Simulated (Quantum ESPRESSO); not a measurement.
CaC2:

```
Ca C
1.0
    -1.93430    1.93430    3.20211
     1.93430   -1.93430    3.20211
     1.93430    1.93430   -3.20211
Ca C
1 2
Direct
  0.00000 0.00000 0.00000
  0.40211 0.40211 0.00000
  0.59789 0.59789 0.00000
```

The cell comes from a database or a generator and needn't be the stable form of this composition.

Base run:

```yaml
Program: Quantum ESPRESSO 7.5
Functional: LDA
Potentials_or_basis: GBRV 1.5 LDA
Cutoff: 612 eV
Density_cutoff: 4898 eV
k_mesh: 10 × 10 × 10
Occupations: fermi-dirac, width 0.05 eV
Spin: no spin polarisation
```

Its results: band gap on the k mesh 1.19 eV, indirect (least direct gap 2.25 eV); pressure -4.3 GPa; largest force 0.251 eV/Å.

**Question.** The run is repeated on the same cell with these changes: functional from LDA to PBEsol; potentials or basis from GBRV 1.5 LDA to GBRV 1.5 PBEsol. What comes out?

**Answer.** Band gap on the k mesh 1.20 eV, indirect (least direct gap 2.26 eV); pressure -1.1 GPa; largest force 0.862 eV/Å.

Wall times with 3 atoms in the input: PBEsol single point, 29 s; LDA band structure, 47 s. They ran on 2 MPI ranks of Arm Neoverse V1. The times give a sense of scale, and aren't a controlled comparison. The hosts were shared, so the times are rough.
